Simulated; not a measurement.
A run of the program is set up as follows.

input.yaml

```yaml
crystal:
  lattice:
    - [0.0, 3.205, 3.205]
    - [3.205, 0.0, 3.205]
    - [3.205, 3.205, 0.0]
  atoms:
    - { symbol: Te, position: [0.75, 0.75, 0.75] }
    - { symbol: Cd, position: [0.0, 0.0, 0.0] }
hamiltonian:
  xc: rpbe
  pseudopotentials: { kind: paw }
kpoints:
  mp_grid: { grid: [7, 7, 7] }
scf:
  occupations: { method: fermi_dirac, width: 0.05 }
output:
  forces: true
  stress: true
relax:
  f_tol: 0.01
  max_steps: 40
  cell: { stress_tol: 0.05 }
```

Potentials or basis: built-in PAW.

Command:

```console
$ dft run input.yaml --threads 2 --pin off --max-ram 5632MiB --backend cpu --events-out ev --progress --plain --runs-dir out
```

Q: Estimate the relaxed cell.

A: a = 4.754 Å, b = 4.754 Å, c = 4.754 Å, α = 60.00°, β = 60.00°, γ = 60.00°.

Q: Predict the space group after relaxing (to 0.05 Å).

A: F-43m (No. 216).

Q: What does it give for the relaxed volume?

A: 37.98 Å³/atom.

Step by step:
| step | energy change (eV) | largest force (eV/Å) | volume (Å³) |
| --- | --- | --- | --- |
| 1 | 0.0000 | 0.0000 | 65.84 |
| 2 | -0.1614 | 0.0000 | 75.95 |
| 3 | -0.1631 | 0.0000 | 75.95 |

Caveat: the volume moved by over 15 %; the plane-wave basis is chosen anew once the cell has moved, so the energies of steps on either side of that aren't comparable; the volume moved by +15 % from the deposited cell, more than functionals usually miss; the PAW data sets come from PBE, with cores solved anew for the run's functional, which leaves a small shift of forces and pressure. Zero-point motion and thermal expansion aren't in these numbers.

Time and hardware: the RPBE cell relaxation behind this (2 atoms in its input) took 8.1 s (wall time) on 2 threads of Intel Xeon at 2.7 GHz, with a peak memory of 0.4 GiB. The host was shared, so the time is rough. The program was a development build.
